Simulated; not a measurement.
This guess for Mo2SeS3 is about to be relaxed.

```xyz
6
Lattice="-2.8010 2.8010 4.6007 2.8010 -2.8010 4.6007 2.8010 2.8010 -4.6007" Properties=species:S:1:pos:R:3 pbc="T T T"
Mo    0.0000    2.8010    2.3004
Mo    2.8010    0.0000    2.3004
Se    0.0000    0.0000    0.0000
S     0.0000    0.0000    1.9162
S     0.0000    0.0000    7.2852
S     0.0000    0.0000    4.6007
```

Method: DFT PBE, scalar-relativistic, plane waves, PAW. Cutoff 420 eV, Gaussian smearing, Γ-centred meshes. Cell and atoms relax first on a coarse mesh and then on a finer one. In between, the cell is made exact in the group found at 0.06 Å. In metals the finer mesh still leaves noise of several meV/atom or more. The steps can't lower the symmetry of their start. Collinear spin, starting moments Mo 1.0 (×2) μB; they died out on the coarse mesh, so the last step has no spin.

A guess keeps its type if space group and coordination stay and the shape of the cell changes little (axis ratios within about 15 %, angles within 6°); the volume may change.

Q: Does it keep its structure type, or change into something else?

A: It doesn't keep its type. The symmetry stays I4/mmm (No. 139). The volume per atom grows by 6.4 %, from 24.1 to 25.6 Å³. The shortest distance goes from 1.92 Å (Se–S) to 2.46 Å (Mo–S). The ratio c/a of the conventional cell changes by a factor of 3.72. Counting neighbours within 15 % of an atom's shortest distance, the start has Mo 4, S 1/2, Se 2 and the end Mo 8, S 4, Se 4. In detail, at the end Mo is surrounded by 4 S at 2.46 Å and 4 Mo at 2.61 Å; Se is surrounded by 4 S at 2.61 Å; S on a site of symmetry 4mm is surrounded by 4 Mo at 2.46 Å; 1 more site not described.

```cif
data_structure
_symmetry_space_group_name_H-M 'I4/mmm'
_symmetry_Int_Tables_number 139
_cell_length_a 3.6906
_cell_length_b 3.6906
_cell_length_c 22.5611
_cell_angle_alpha 90.000
_cell_angle_beta 90.000
_cell_angle_gamma 90.000
_cell_volume 307.29
loop_
_atom_site_label
_atom_site_type_symbol
_atom_site_symmetry_multiplicity
_atom_site_Wyckoff_symbol
_atom_site_fract_x
_atom_site_fract_y
_atom_site_fract_z
_atom_site_occupancy
Mo1 Mo 4 d 0.00000 0.50000 0.25000 1
Se1 Se 2 a 0.00000 0.00000 0.00000 1
S1 S 4 e 0.00000 0.00000 0.32207 1
S2 S 2 b 0.50000 0.50000 0.00000 1
```

Formation energies are uncorrected and refer to the elements' standard structures at the same level.

Q: At what energy does it end?

A: −0.09 eV/atom.

The last run used a 14×14×14 mesh for its 6-atom cell and Gaussian smearing of 0.10 eV. No dispersion correction is applied, so the spacing and binding between layers, chains or molecules are poorly described. The reference forms of S and Se are held partly by dispersion forces, which this level lacks. Symmetry constrained the relaxation, so the result can be a saddle point. Another cell of Mo2SeS3 relaxed alike, in P3m1 (a Materials Project cell), lies 0.74 eV/atom lower, so this cell isn't the stable form at this level.

In counts of neighbours, a slash parts the counts of unlike sites.

Wall-clock times with 6 atoms in the input, where recorded: PBE single point, 28 s; PBE cell relaxation (4 runs), 71 s to 22 min each. They ran on one thread of Arm Neoverse N1. Launch command: `dft run input.yaml --threads 1 --pin off --max-ram 2560MiB --backend cpu --events-out ev --progress --plain --runs-dir out`. The times give a sense of scale, and aren't a controlled comparison. The hosts were shared, so the times are rough. The program was a development build.
